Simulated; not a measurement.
# Bands of La₃InN

```
CELL_PARAMETERS angstrom
5.12750 0.00000 0.00000
0.00000 5.12750 0.00000
0.00000 0.00000 5.12750
ATOMIC_POSITIONS crystal
La 0.50000 0.50000 0.00000
La 0.00000 0.50000 0.50000
La 0.50000 0.00000 0.50000
In 0.00000 0.00000 0.00000
N 0.50000 0.50000 0.50000
```

Atoms are numbered in the order listed.

The cell is COD entry 1533889, as deposited and not checked against the literature; nothing was relaxed.

No spin–orbit coupling, which matters for the heavy atoms here.

The calculation used an electronic-structure code, DFT, PBE, all-electron LAPW, scalar-relativistic.

Settings: a Γ-centred 5×5×5 k mesh, Fermi–Dirac smearing of 0.02 eV, basis error target 0.5 meV/atom, no spin polarisation.

Points in fractions of the reciprocal vectors of this cell: Γ (0, 0, 0), X (0, 0.5, 0), M (0.5, 0.5, 0), R (0.5, 0.5, 0.5). The path joins them by straight lines in the order Γ–X–M–Γ–R–X–R–M; legs that retrace an earlier one aren't tabulated. Energies are in eV from the Fermi level.

Problem. List the levels at Γ between -8 and 1.5 eV.

Solution. -5.66, -1.47 (×3), -0.77 (×2), -0.72 (×3), 0.91 (×3).

Problem. List the levels at M between -8 and 1.5 eV.

Solution. -4.47, -3.75 (×2), -1.98, -1.25, -1.18 (×2), 1.15 (×2), 1.17 (×2).

Problem. List the levels at R between -8 and 1.5 eV.

Solution. -5.14, -4.08 (×3), 0.32 (×3), 0.89 (×3).

Problem. What is the band gap?

Solution. none: with an odd electron count and no spin polarisation the bands can't all be full, a metal in this set-up (spin order or a larger cell could open a gap).

Timing: the run behind this (5 atoms in its input) took 64 s of wall time on 2 threads (processor not recorded). The program was a development build.
